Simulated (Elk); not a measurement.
**KBr under changes of volume**

One of the cells (35.937 Å³/atom); the others are scaled copies at fixed shape and fractional positions:

```
CELL_PARAMETERS angstrom
0.00000 3.30000 3.30000
3.30000 0.00000 3.30000
3.30000 3.30000 0.00000
ATOMIC_POSITIONS crystal
Br 0.50000 0.50000 0.50000
K 0.00000 0.00000 0.00000
```

| Quantity | Value |
| --- | --- |
| Program | Elk 11.2.3 (patched build) |
| Functional | LDA |
| Potentials or basis | APW+lo converged |
| rgkmax | 10 |
| k mesh | 7 × 7 × 7 |
| Occupations | fermi-dirac, width 0.05 eV |
| Spin | no spin polarisation |

| volume (Å³/atom) | energy over the lowest point (meV/atom) | gap on the mesh (eV) |
| --- | --- | --- |
| 33.781 | 0.00 | 4.20 |
| 34.500 | 4.31 | 4.14 |
| 35.218 | 9.96 | 4.08 |
| 35.937 | 16.80 | 4.03 |
| 36.656 | ? | ? |
| 37.374 | 33.44 | 3.93 |
| 38.093 | 42.98 | 3.89 |

Task: What does the run at 36.656 Å³/atom give?

Result: Energy over the lowest point 24.67 meV/atom; gap on the mesh 3.98 eV.

Worked out: A Birch-Murnaghan fit of order 3 (a polynomial in V^(-2/3)) to the other rows has no minimum within the range. It gives 24.68 meV/atom at 36.656 Å³/atom, against the run's 24.67. A straight line through the other rows of the gap, of slope -2.58 eV per unit of ln V (its deformation potential), gives 3.98 eV, against the run's 3.98.

Energies are extrapolated to zero smearing.

Caveats: an odd mesh through Γ misses points on the zone boundary, where band edges often lie (some runs).

Spin-orbit coupling on Br is left out.

Timing: 7 timed runs behind this (LDA equation of state; inputs of 2 atoms) took 14 to 17 s of wall time each (median 15 s), on 4 threads of Intel Xeon 6975P-C (Granite Rapids). Launch command: `OMP_NUM_THREADS=4 elk`. The hosts were shared, so the times are rough.
